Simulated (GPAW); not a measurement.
Runs of GPAW 26.7.0 on HfPbO3. The structure is cubic, space group Pm-3m (No. 221). Conventional cell: a = 4.155 Å, b = 4.155 Å, c = 4.155 Å, α = 90.00°, β = 90.00°, γ = 90.00°. Pb (site symmetry m-3m) is surrounded by 12 O at 2.94 Å. Hf (site symmetry m-3m) is surrounded by 6 O at 2.08 Å. O (site symmetry 4/mmm) is surrounded by 2 Hf at 2.08 Å. The cell comes from a database or a generator and needn't be the stable form of this composition.

| task | level | cell | k mesh | cutoff (eV) | smearing | maxiter | convergence | displacement | relaxed first | response ecut | gap on the mesh (eV) |
| --- | --- | --- | --- | --- | --- | --- | --- | --- | --- | --- | --- |
| Born charges | BEEF-vdW | atoms relaxed | 4 × 4 × 4 | 680 | fermi-dirac 0.01 eV | 150 | density=1e-06 eigenstates=1e-09 | 0.01 | ions | - | 2.55 |
| single point | PBE | Pm-3m, 14.35 Å³/atom | 5 × 5 × 5 | 600 | fermi-dirac 0.05 eV | 120 | default | - | - | - | (a) |
| dielectric tensor | PBE | Pm-3m, 15.21 Å³/atom | 5 × 5 × 5 | 600 | fermi-dirac 0.001 eV | 150 | - | - | - | 80 eV | 2.69 |
| electron localisation function | BEEF-vdW | Pm-3m, 14.35 Å³/atom | 4 × 4 × 4 | 680 | fermi-dirac 0.01 eV | 150 | - | - | - | - | 2.55 |

Alike in all rows: potentials or basis GPAW PAW data sets (gpaw-data 1.2.1), pw; no spin polarisation.

Question: Estimate the missing entries.

Answer: (a) 2.92.

Caveats: spin-orbit coupling is left out, which as a rule narrows the gap of such compounds by several tenths of an eV; the cutoff is short for stress and forces, so pressures can be off by a GPa or more (some runs); the PAW data sets were made with another functional, which shifts forces and pressure a little (some runs); an odd mesh through Γ misses points on the zone boundary, where band edges often lie (some runs); some modes are imaginary (some runs); the LO-TO splitting is left out (some runs); the long-wavelength limit can be off by several per cent where d states take part (some runs).

A k mesh can miss the band edges, and the runs leave out spin-orbit coupling on Hf, Pb.

Run times: 4 timed runs behind this (inputs of 5 atoms) took 21 s to 14 min of wall time each, on one thread of Intel Xeon Platinum 8375C (Ice Lake) or Intel Xeon at 2.7 GHz. For example: PBE single point, 27 s. The hosts were shared, so the times are rough.
